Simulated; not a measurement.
# TiCo3 (Pm-3m): settings compared

The runs below take TiCo3 through single point, equation of state, phonons, with r2SCAN, PBE.

Program: an electronic-structure code. These are calculated values, not measurements. Logs are shortened: lines on timing, memory, paths and dates and some standing lists are left out, and cuts for length are marked.

## 1. The crystal as given

The structure is cubic, space group Pm-3m (No. 221). The conventional cell has a = 3.571 Å, b = 3.571 Å, c = 3.571 Å, α = 90.00°, β = 90.00°, γ = 90.00°. Co (site symmetry 4/mmm) is surrounded by 8 Co at 2.53 Å and 4 Ti at 2.53 Å. Around Ti (site symmetry m-3m) lie 12 Co at 2.53 Å.

## 2. Single point, r2SCAN, collinear spin, ferromagnetic start, 10.70 Å³/atom (volume scaled by 0.94)

File input.yaml:

```yaml
crystal:
  lattice:
    - [3.4981019942, 0.0, 0.0]
    - [0.0, 3.4981019942, 0.0]
    - [0.0, 0.0, 3.4981019942]
  atoms:
    - { symbol: Co, position: [0.5, 0.5, 0.0], spin: 2.0 }
    - { symbol: Co, position: [0.5, 0.0, 0.5], spin: 2.0 }
    - { symbol: Co, position: [0.0, 0.5, 0.5], spin: 2.0 }
    - { symbol: Ti, position: [0.0, 0.0, 0.0], spin: 1.0 }
hamiltonian:
  xc: r2scan
  pseudopotentials: { kind: paw }
magnetization:
  spin_polarized: true
kpoints:
  mp_grid: { grid: [8, 8, 8] }
scf:
  occupations: { method: fermi_dirac, width: 0.05 }
output:
  forces: true
  stress: true
  eigenvalues: true
```

Potentials or basis: built-in PAW.

Run with:

```console
> dft run input.yaml --threads 2 --pin off --max-ram 5632MiB --backend cpu --events-out ev --progress --plain --runs-dir out
```

What it wrote:

```text
Warning: RAYON_NUM_THREADS=2 ignored (pool sized by the plan → 2); use --threads N
Engine: dft, x86_64-unknown-linux-gnu
Pseudopotentials: kind: paw
Pseudopotential: Co, paw, valence charge 17, recommended cutoff 500 eV (meta_gga), Co.paw
Pseudopotential: Ti, paw, valence charge 12, recommended cutoff 500 eV (meta_gga), Ti.paw
Functional definition: r2SCAN
  parameter k0 = 0.174
  parameter k1 = 0.065
  parameter a1 = 4.9479
  exchange = r2scan_x(k0 = k0, k1 = k1, a1 = a1)
  correlation = r2scan_c
Crystal: 4 atoms, lattice volume = 42.805 Å³
Basis set: ecut = 500 eV, 1045 PW (Γ), exchange–correlation on 108×108×108 points (64 copies of the dense FFT grid, shifted against one another)
Bands: 42, of which v1, the nominal top of the filled ones, is band 32 counted from 1 (31 counted from 0)
Symmetry: 48 space group operations
Space group: Pm-3m (ITA 221), of the structure as read, at distance tolerance 3.5e-5 Å
Magnetic group: BNS 221.92 (UNI 1594), of the structure as read, at distance tolerance 3.5e-5 Å
k-points: 35 of 512
Non-local potential: Co, projectors of the file, l = 0: 3, l = 1: 2, l = 2: 3, l = 3: 1
Non-local potential: Ti, projectors of the file, l = 0: 3, l = 1: 2, l = 2: 3, l = 3: 1
PAW form: soft (Blöchl's): semilocal exchange-correlation on the pseudo side does not see the compensation charge
PAW frozen core: Co, regenerated for the run's functional (the file was generated under x = pbe(κ = 0.804, μ = 0.2195149727645171), c = pbe(β = 0.06672455060314922))
PAW frozen core: Ti, regenerated for the run's functional (the file was generated under x = pbe(κ = 0.804, μ = 0.2195149727645171), c = pbe(β = 0.06672455060314922))
PAW one-centre angular grid: Co, 590 points (default); XC on 160 Gauss nodes
PAW one-centre angular grid: Ti, 590 points (default); XC on 160 Gauss nodes
Initial density: superposition of atomic densities (chi_scale 0.1, normalization cell)
Starting moments: Σ|m| = 7 μB on 4 of 4 sites
Initial wavefunctions: pseudopotential atomic-orbital guess
Functional: x = r2scan, c = r2scan; τ floored in thin density (d = 2e-4 eV/Å³)
SCF iter   1: F=—  HF=-17895.980112 eV  |F-HF|=—  |Δ(HF+E_count)|=         —  Δρ=9.60e-2 (↑9.60e-2 ↓5.42e-2)  dr2=4.31e0  dr2_τ=6.47e-2  dr2_m=8.06e-1  M=4.513 μB ∫|m|=4.859 μB  β_m=0.84  ethr=3.10e-3  ⟨swp⟩=5.4  Hψ=9362  notcnv=0  defer=3
Mixer restart at iter 1: flushing history
preconditioner: auto → Kerker (q_TF=auto, 2.910 Å⁻¹)  [metal: Δε(μ)=0.006 eV  Ē_g=7.606 eV  σ=0.050 eV  W_gap=0.03  n_scr=18 (ndim 8)  ℏωp=31.6 eV  f_vac=0.000  D(μ)=7.13/eV (n_scr^D=122)]
spin=Collinear: Kerker preconditioning applied to the charge; magnetization (m = ρ↑ − ρ↓) channel mixes plain (no charge-response kernel on spin).
SCF iter   2: F=—  HF=-17895.215556 eV  |F-HF|=—  |Δ(HF+E_count)|=   7.65e-1  Δρ=4.03e-2 (↑4.03e-2 ↓2.73e-2)  dr2=9.20e-1  dr2_τ=3.24e-2  dr2_m=2.38e-1  M=3.610 μB ∫|m|=4.817 μB  β_m=1.00  ethr=3.10e-3  ⟨swp⟩=2.4  Hψ=5358  notcnv=0  defer=128  κ⁻¹=1.0e0(r=1)
SCF iter   3: F=—  HF=-17896.748788 eV  |F-HF|=—  |Δ(HF+E_count)|=    1.53e0  Δρ=2.30e-2 (↑1.94e-2 ↓2.30e-2)  dr2=5.91e-1  dr2_τ=3.47e-3  dr2_m=3.74e-2  M=3.012 μB ∫|m|=4.857 μB  β_m=1.00  ethr=1.46e-3  ⟨swp⟩=2.3  Hψ=3653  notcnv=0  defer=130  κ⁻¹=3.9e-2(r=2)
SCF iter   4: F=—  HF=-17898.710923 eV  |F-HF|=—  |Δ(HF+E_count)|=    1.96e0  Δρ=1.34e-2 (↑1.34e-2 ↓9.25e-3)  dr2=2.34e-1  dr2_τ=4.85e-4  dr2_m=5.18e-3  M=2.891 μB ∫|m|=4.861 μB  β_m=1.00  ethr=9.38e-4  ⟨swp⟩=3.0  Hψ=4965  notcnv=0  defer=129  κ⁻¹=1.3e-2(r=3)
SCF iter   5: F=—  HF=-17899.426071 eV  |F-HF|=—  |Δ(HF+E_count)|=         —  Δρ=9.52e-3 (↑7.05e-3 ↓9.52e-3)  dr2=6.89e-2  dr2_τ=7.89e-4  dr2_m=1.42e-2  M=2.876 μB ∫|m|=4.820 μB  β_m=1.00  ethr=3.72e-4  ⟨swp⟩=2.7  Hψ=5221  notcnv=0  defer=152
Mixer restart at iter 5: flushing history
SCF iter   6: F=—  HF=-17899.460397 eV  |F-HF|=—  |Δ(HF+E_count)|=   3.43e-2  Δρ=5.51e-3 (↑4.99e-3 ↓5.51e-3)  dr2=5.06e-2  dr2_τ=2.58e-4  dr2_m=3.49e-4  M=2.866 μB ∫|m|=4.819 μB  β_m=1.00  ethr=1.09e-4  ⟨swp⟩=2.0  Hψ=3500  notcnv=0  defer=152  κ⁻¹=1.0e0(r=1)
SCF iter   7: F=—  HF=-17899.500785 eV  |F-HF|=—  |Δ(HF+E_count)|=   4.04e-2  Δρ=3.90e-3 (↑3.22e-3 ↓3.90e-3)  dr2=2.08e-2  dr2_τ=1.83e-4  dr2_m=1.45e-4  M=2.857 μB ∫|m|=4.804 μB  β_m=1.00  ethr=8.04e-5  ⟨swp⟩=2.0  Hψ=3493  notcnv=0  defer=152  κ⁻¹=3.4e-1(r=2)
SCF iter   8: F=—  HF=-17899.521825 eV  |F-HF|=—  |Δ(HF+E_count)|=   2.10e-2  Δρ=2.14e-3 (↑2.14e-3 ↓1.87e-3)  dr2=3.28e-3  dr2_τ=6.81e-5  dr2_m=2.10e-5  M=2.846 μB ∫|m|=4.779 μB  β_m=1.00  ethr=3.30e-5  ⟨swp⟩=2.2  Hψ=4645  notcnv=0  defer=150  κ⁻¹=1.2e-2(r=3)
SCF iter   9: F=—  HF=-17899.523606 eV  |F-HF|=—  |Δ(HF+E_count)|=   1.78e-3  Δρ=1.57e-3 (↑1.32e-3 ↓1.57e-3)  dr2=1.48e-3  dr2_τ=5.50e-5  dr2_m=1.58e-5  M=2.852 μB ∫|m|=4.787 μB  β_m=1.00  ethr=5.20e-6  ⟨swp⟩=2.1  Hψ=4585  notcnv=0  defer=150  κ⁻¹=2.7e-3(r=4)
SCF iter  10: F=—  HF=-17899.525149 eV  |F-HF|=—  |Δ(HF+E_count)|=   1.54e-3  Δρ=5.27e-4 (↑3.46e-4 ↓5.27e-4)  dr2=9.69e-5  dr2_τ=3.16e-6  dr2_m=1.64e-5  M=2.858 μB ∫|m|=4.802 μB  β_m=1.00  ethr=2.35e-6  ⟨swp⟩=2.0  Hψ=5724  notcnv=0  defer=156  κ⁻¹=1.6e-4(r=5)
SCF iter  11: F=—  HF=-17899.525568 eV  |F-HF|=—  |Δ(HF+E_count)|=   4.19e-4  Δρ=3.99e-4 (↑2.87e-4 ↓3.99e-4)  dr2=6.87e-5  dr2_τ=1.27e-6  dr2_m=3.19e-6  M=2.857 μB ∫|m|=4.800 μB  β_m=1.00  ethr=1.54e-7  ⟨swp⟩=2.1  Hψ=3797  notcnv=0  defer=156  κ⁻¹=1.5e-4(r=6)
SCF iter  12: F=—  HF=-17899.526189 eV  |F-HF|=—  |Δ(HF+E_count)|=   6.21e-4  Δρ=2.11e-4 (↑1.10e-4 ↓2.11e-4)  dr2=2.00e-5  dr2_τ=2.37e-7  dr2_m=1.87e-6  M=2.855 μB ∫|m|=4.792 μB  β_m=1.00  ethr=1.09e-7  ⟨swp⟩=2.0  Hψ=5178  notcnv=0  defer=156  κ⁻¹=2.2e-5(r=7)
SCF iter  13: F=—  HF=-17899.526201 eV  |F-HF|=—  |Δ(HF+E_count)|=   1.22e-5  Δρ=9.17e-5 (↑9.17e-5 ↓8.82e-5)  dr2=7.87e-6  dr2_τ=1.41e-7  dr2_m=1.46e-7  M=2.854 μB ∫|m|=4.787 μB  β_m=1.00  ethr=3.17e-8  ⟨swp⟩=2.0  Hψ=5160  notcnv=0  defer=156  κ⁻¹=9.7e-6(r=8)
SCF iter  14: F=—  HF=-17899.526216 eV  |F-HF|=—  |Δ(HF+E_count)|=   1.50e-5  Δρ=9.38e-5 (↑4.76e-5 ↓9.38e-5)  dr2=3.85e-6  dr2_τ=3.99e-8  dr2_m=5.63e-7  M=2.855 μB ∫|m|=4.787 μB  β_m=1.00  ethr=1.25e-8  ⟨swp⟩=2.1  Hψ=4353  notcnv=0  defer=156  κ⁻¹=2.4e-5(r=8)
SCF iter  15: F=—  HF=-17899.526226 eV  |F-HF|=—  |Δ(HF+E_count)|=   1.02e-5  Δρ=5.85e-5 (↑3.10e-5 ↓5.85e-5)  dr2=1.51e-6  dr2_τ=2.71e-8  dr2_m=1.04e-7  M=2.855 μB ∫|m|=4.788 μB  β_m=1.00  ethr=6.12e-9  ⟨swp⟩=2.3  Hψ=4187  notcnv=0  defer=156  κ⁻¹=2.3e-6(r=8)
SCF iter  16: F=—  HF=-17899.526228 eV  |F-HF|=—  |Δ(HF+E_count)|=   2.31e-6  Δρ=2.54e-5 (↑1.18e-5 ↓2.54e-5)  dr2=2.97e-7  dr2_τ=1.68e-9  dr2_m=2.63e-8  M=2.855 μB ∫|m|=4.789 μB  β_m=1.00  ethr=2.39e-9  ⟨swp⟩=2.4  Hψ=4552  notcnv=0  defer=156  κ⁻¹=3.8e-5(r=8)
SCF iter  17: F=—  HF=-17899.526229 eV  |F-HF|=—  |Δ(HF+E_count)|=   4.93e-7  Δρ=5.98e-6 (↑5.28e-6 ↓5.98e-6)  dr2=1.80e-8  dr2_τ=3.75e-10  dr2_m=1.65e-9  M=2.855 μB ∫|m|=4.789 μB  β_m=1.00  ethr=4.72e-10  ⟨swp⟩=2.1  Hψ=5014  notcnv=0  defer=156  κ⁻¹=4.0e-6(r=8)
SCF iter  18: F=—  HF=-17899.526229 eV  |F-HF|=—  |Δ(HF+E_count)|=   1.20e-7  Δρ=4.15e-6 (↑4.15e-6 ↓4.10e-6)  dr2=5.28e-9  dr2_τ=1.81e-10  dr2_m=9.55e-10  M=2.855 μB ∫|m|=4.789 μB  β_m=1.00  ethr=2.86e-11  ⟨swp⟩=2.0  Hψ=4728  notcnv=0  defer=156  κ⁻¹=4.1e-5(r=8)
SCF iter  19: F=—  HF=-17899.526229 eV  |F-HF|=—  |Δ(HF+E_count)|=   6.05e-8  Δρ=3.15e-6 (↑3.15e-6 ↓2.75e-6)  dr2=1.70e-9  dr2_τ=7.35e-11  dr2_m=1.61e-9  M=2.855 μB ∫|m|=4.789 μB  β_m=1.00  ethr=8.39e-12  ⟨swp⟩=2.0  Hψ=5150  notcnv=0  defer=156  κ⁻¹=1.3e-5(r=8)
SCF iter  20: F=-17899.526229 eV  HF=-17899.526229 eV  |F-HF|=2.03e-8  |Δ(HF+E_count)|=   3.00e-8  Δρ=4.91e-6 (↑4.91e-6 ↓4.91e-6)  dr2=3.27e-8  dr2_τ=1.34e-10  dr2_m=1.67e-10  M=2.855 μB ∫|m|=4.789 μB  ethr=2.70e-12  ⟨swp⟩=6.9  Hψ=10348  notcnv=0
SCF 1 converged in 20 iterations: F = -17899.526229 eV  dr2 = 3.27e-8
this state was not tested for a lower state beside it, because the mixer in use, unlike msr1, does not test its closes by its own steps (another_mixer; see scf.mixing.algorithm and scf.lower_state_search)
SCF converged after 20 iterations
Magnetization: 2.8553 μB (32.9276 up, 30.0724 down)
Absolute magnetization: 4.7917 μB (∫|ρ↑−ρ↓|, with the PAW one-centre terms)
Spin contamination: 0.3386 ħ² per cell (⟨S²⟩ above its minimum at these occupations)
Per-site moments (μB) at R_I (Å): [(1.263028644670622, 1.0203318020696646), (1.2630286446706216, 1.0203318020696646), (1.263028644670621, 1.0203318020696646), (-0.5173866490665624, 1.0203318020696646)]
Free energy (F): -17899.526229 eV
Harris-Foulkes:  -17899.526229 eV  (|F-HF|=2.03e-8)
Internal energy: -17899.496797 eV  (E = F + TS)
E sigma→0 (E₀):  -17899.511513 eV
Entropy (-TS):   -0.029432 eV (-7.358 meV/atom)
Fermi energy:    19.966488 eV
--- Per-component energies (eV) ---
  E_band       = -832.943674
  E_kinetic    = 1655.166129
  E_local      = -9173.329914  (includes V_loc(G=0)·N_el)
  E_nonlocal   = 1374.269492
  E_hartree    = 3899.593105
  E_xc         = -572.134448
  E_vxc        = -832.299812  (∫ρ·V_xc dr)
  E_paw        = -5631.439574  (= ΣΔE_a)
  E_vpaw       = -1710.014750  (= ΣTr[D̂ρ^β])
  E_aug_tail   = 0.000216  (compensation charges beyond the density's cutoff)
  E_vtau       = 54.062150  (kinetic-family band-sum trace: ∫τ·v_τ [+ j·A + Jᵃ·Aᵃ] dr)
  E_ewald      = -9450.482726
  E_core_change = -1.139076  (= ΣΔE_core)
  E_smearing   = -0.029432  (= −TS)
  E_closure    = -0.000000  (closes the sum)
  Σ components = -17899.526229   (vs F -17899.526229, Δ=0.00e0)
--- Forces (eV/Å), atoms counted from 1 ---
  atom   1  Co    -0.00000000    -0.00000000     0.00000000
  atom   2  Co     0.00000000    -0.00000000     0.00000000
  atom   3  Co     0.00000000     0.00000000     0.00000000
  atom   4  Ti    -0.00000000    -0.00000000     0.00000000
  max |Σ_I F_I| component: 1.63e-28 eV/Å
--- Stress (GPa, compression-positive) ---
       18.313400      -0.000000       0.000000
        0.000000      18.313400       0.000000
        0.000000       0.000000      18.313400
  P = ⅓ Tr σ = 18.3134 GPa (183.134 kbar)
--- Band table (eV; the first three rows and the last of 70) ---
  k-point 0 ↑: bands = ["-79.7032", "-79.6455", "-79.6455", "-41.6390", "-41.6390", "-41.6390", "-41.4404", "-41.4404", "-41.4404", "-41.3934", "-41.3934", "-41.3934", "-38.6093", "-13.8434", "-13.8434", "-13.8434", "10.9318", "14.2762", "14.2762", "14.4881", "15.1692", "15.1692", "15.1692", "17.5412", "17.5412", "17.5412", "18.3406", "18.3406", "18.8817", "19.4578", "19.4578", "19.4578", "22.2022", "22.2022", "23.2132", "23.2132", "23.2132", "23.6544", "23.6544", "23.6544", "31.9116", "32.2830"]
  k-point 1 ↑: bands = ["-79.7012", "-79.6475", "-79.6455", "-41.6344", "-41.6344", "-41.6317", "-41.4419", "-41.4419", "-41.4408", "-41.4037", "-41.3965", "-41.3965", "-38.6062", "-13.8570", "-13.8442", "-13.8442", "11.1613", "14.3699", "14.4167", "14.5830", "15.2433", "15.2662", "15.2662", "17.4551", "17.5963", "17.5963", "18.2534", "18.3512", "18.7967", "19.1384", "19.1384", "19.4580", "21.4565", "22.1063", "22.5074", "22.5074", "23.1242", "23.6357", "24.6744", "24.6744", "31.9297", "32.1919"]
  k-point 2 ↑: bands = ["-79.6958", "-79.6528", "-79.6455", "-41.6222", "-41.6222", "-41.6106", "-41.4470", "-41.4470", "-41.4419", "-41.4318", "-41.4035", "-41.4035", "-38.5987", "-13.8896", "-13.8460", "-13.8460", "11.8209", "14.5553", "14.8006", "14.8521", "15.4518", "15.5544", "15.5544", "17.2168", "17.7133", "17.7133", "18.0155", "18.3527", "18.4383", "18.4383", "18.5684", "19.4586", "19.8309", "21.8015", "21.8015", "21.8702", "22.9751", "23.5917", "26.1874", "26.1874", "31.6179", "31.9168"]
  k-point 34 ↓: bands = ["-77.6409", "-77.6409", "-77.6409", "-39.6587", "-39.6463", "-39.6463", "-39.6463", "-39.4174", "-39.4174", "-39.4174", "-39.3282", "-39.3282", "-39.2463", "-14.5601", "-14.5601", "-14.5601", "14.8576", "14.8576", "14.8576", "15.7150", "18.7146", "18.7146", "18.7146", "18.7391", "18.7391", "18.9855", "18.9855", "18.9855", "19.0975", "20.0440", "20.0440", "20.0440", "21.2377", "21.2377", "21.2377", "22.5280", "22.5280", "22.5280", "23.1074", "23.1074", "29.0763", "29.0763"]
```

It took 66 s on 2 threads of Intel Xeon at 2.50GHz (Skylake/Cascade Lake), shared host; peak memory 0.6 GiB.

Results:

```yaml
Free_energy: -17899.5262 eV
Pressure: 18.3 GPa
Band_gap_on_the_k_mesh: none (metal or under the smearing width)
Net_moment: 2.86 μB per cell
Absolute_moment: 4.79 μB per cell
Site_moments: Co +1.26; Ti -0.52 μB
```

Caveat: the magnetic or orbital state may not be the lowest; the PAW data sets come from PBE, with cores solved anew for the run's functional, which leaves a small shift of forces and pressure; the starting moments weren't kept.

## 3. Single point, r2SCAN, collinear spin, ferromagnetic start, 10.93 Å³/atom (volume scaled by 0.96)

Changes to input.yaml since step 2:

```diff
@@ -2,5 +2,5 @@
   lattice:
-    - [3.4981019942, 0.0, 0.0]
-    - [0.0, 3.4981019942, 0.0]
-    - [0.0, 0.0, 3.4981019942]
+    - [3.522737327, 0.0, 0.0]
+    - [0.0, 3.522737327, 0.0]
+    - [0.0, 0.0, 3.522737327]
   atoms:
```

Potentials or basis: built-in PAW.

Run with:

```console
> dft run input.yaml --threads 2 --pin off --max-ram 5632MiB --backend cpu --events-out ev --progress --plain --runs-dir out
```

It took 65 s on 2 threads of Intel Xeon at 2.50GHz (Skylake/Cascade Lake), shared host; peak memory 0.6 GiB.

The run converged. Its results:

| Item | Value |
| --- | --- |
| Free energy | -17899.6141 eV |
| Pressure | 12.7 GPa |
| Band gap on the k mesh | none (metal or under the smearing width) |
| Net moment | 2.87 μB per cell |
| Absolute moment | 4.92 μB per cell |
| Site moments | Co +1.29; Ti -0.55 μB |

Caveat: the magnetic or orbital state may not be the lowest; the PAW data sets come from PBE, with cores solved anew for the run's functional, which leaves a small shift of forces and pressure; the starting moments weren't kept.

## 4. Single point, r2SCAN, collinear spin, ferromagnetic start, 11.16 Å³/atom (volume scaled by 0.98)

Changes to input.yaml since step 3:

```diff
@@ -2,5 +2,5 @@
   lattice:
-    - [3.522737327, 0.0, 0.0]
-    - [0.0, 3.522737327, 0.0]
-    - [0.0, 0.0, 3.522737327]
+    - [3.5470328349, 0.0, 0.0]
+    - [0.0, 3.5470328349, 0.0]
+    - [0.0, 0.0, 3.5470328349]
   atoms:
```

Run with:

```console
> dft run input.yaml --threads 2 --pin off --max-ram 5632MiB --backend cpu --events-out ev --progress --plain --runs-dir out
```

It took 63 s on 2 threads of Intel Xeon at 2.50GHz (Skylake/Cascade Lake), shared host; peak memory 0.6 GiB.

Results (log left out):

```yaml
Free_energy: -17899.6715 eV
Pressure: 7.6 GPa
Band_gap_on_the_k_mesh: none (metal or under the smearing width)
Net_moment: 2.88 μB per cell
Absolute_moment: 5.04 μB per cell
Site_moments: Co +1.31; Ti -0.58 μB
```

Caveat: the magnetic or orbital state may not be the lowest; the PAW data sets come from PBE, with cores solved anew for the run's functional, which leaves a small shift of forces and pressure; the starting moments weren't kept.

## 5. Single point, r2SCAN, collinear spin, ferromagnetic start, 11.38 Å³/atom

Changes to input.yaml since step 4:

```diff
@@ -2,5 +2,5 @@
   lattice:
-    - [3.5470328349, 0.0, 0.0]
-    - [0.0, 3.5470328349, 0.0]
-    - [0.0, 0.0, 3.5470328349]
+    - [3.571, 0.0, 0.0]
+    - [0.0, 3.571, 0.0]
+    - [0.0, 0.0, 3.571]
   atoms:
```

Run with:

```console
> dft run input.yaml --threads 2 --pin off --max-ram 5632MiB --backend cpu --events-out ev --progress --plain --runs-dir out
```

It took 72 s on 2 threads of Intel Xeon at 2.50GHz (Skylake/Cascade Lake), shared host; peak memory 0.6 GiB.

It converged, with:

- Free energy: -17899.7015 eV
- Pressure: 3.1 GPa
- Band gap on the k mesh: none (metal or under the smearing width)
- Net moment: 2.89 μB per cell
- Absolute moment: 5.17 μB per cell
- Site moments: Co +1.33; Ti -0.61 μB

Caveat: the magnetic or orbital state may not be the lowest; the PAW data sets come from PBE, with cores solved anew for the run's functional, which leaves a small shift of forces and pressure; the starting moments weren't kept.

## 6. Single point, r2SCAN, collinear spin, ferromagnetic start, 11.61 Å³/atom (volume scaled by 1.02)

Changes to input.yaml since step 5:

```diff
@@ -2,5 +2,5 @@
   lattice:
-    - [3.571, 0.0, 0.0]
-    - [0.0, 3.571, 0.0]
-    - [0.0, 0.0, 3.571]
+    - [3.5946496958, 0.0, 0.0]
+    - [0.0, 3.5946496958, 0.0]
+    - [0.0, 0.0, 3.5946496958]
   atoms:
@@ -23 +23,5 @@
   eigenvalues: true
+  write_density: true
+  write_potential: true
+  elf: true
+  volumetric_format: npy
```

Potentials or basis: built-in PAW.

Run with:

```console
> dft run input.yaml --threads 2 --pin off --max-ram 5632MiB --backend cpu --events-out ev --progress --plain --runs-dir out
```

Wall time 79 s (2 threads of Intel Xeon at 2.50GHz (Skylake/Cascade Lake), shared host); peak memory 0.61 GiB.

Results (log left out):

- Free energy: -17899.7071 eV
- Pressure: -1.0 GPa
- Band gap on the k mesh: none (metal or under the smearing width)
- Net moment: 2.89 μB per cell
- Absolute moment: 5.29 μB per cell
- Site moments: Co +1.35; Ti -0.65 μB

Caveat: the magnetic or orbital state may not be the lowest; the PAW data sets come from PBE, with cores solved anew for the run's functional, which leaves a small shift of forces and pressure; the starting moments weren't kept.

## 7. Single point, r2SCAN, collinear spin, ferromagnetic start, 11.84 Å³/atom (volume scaled by 1.04)

Changes to input.yaml since step 6:

```diff
@@ -2,5 +2,5 @@
   lattice:
-    - [3.5946496958, 0.0, 0.0]
-    - [0.0, 3.5946496958, 0.0]
-    - [0.0, 0.0, 3.5946496958]
+    - [3.617992231, 0.0, 0.0]
+    - [0.0, 3.617992231, 0.0]
+    - [0.0, 0.0, 3.617992231]
   atoms:
```

Run with:

```console
> dft run input.yaml --threads 2 --pin off --max-ram 5632MiB --backend cpu --events-out ev --progress --plain --runs-dir out
```

Wall time 77 s (2 threads of Intel Xeon at 2.50GHz (Skylake/Cascade Lake), shared host); peak memory 0.62 GiB.

It converged, with:

```
Free energy            : -17899.6907 eV
Pressure               : -4.7 GPa
Band gap on the k mesh : none (metal or under the smearing width)
Net moment             : 2.89 μB per cell
Absolute moment        : 5.41 μB per cell
Site moments           : Co +1.37; Ti -0.68 μB
```

Caveat: the magnetic or orbital state may not be the lowest; the PAW data sets come from PBE, with cores solved anew for the run's functional, which leaves a small shift of forces and pressure; the starting moments weren't kept.

(Part 1 of 2 ends here.)
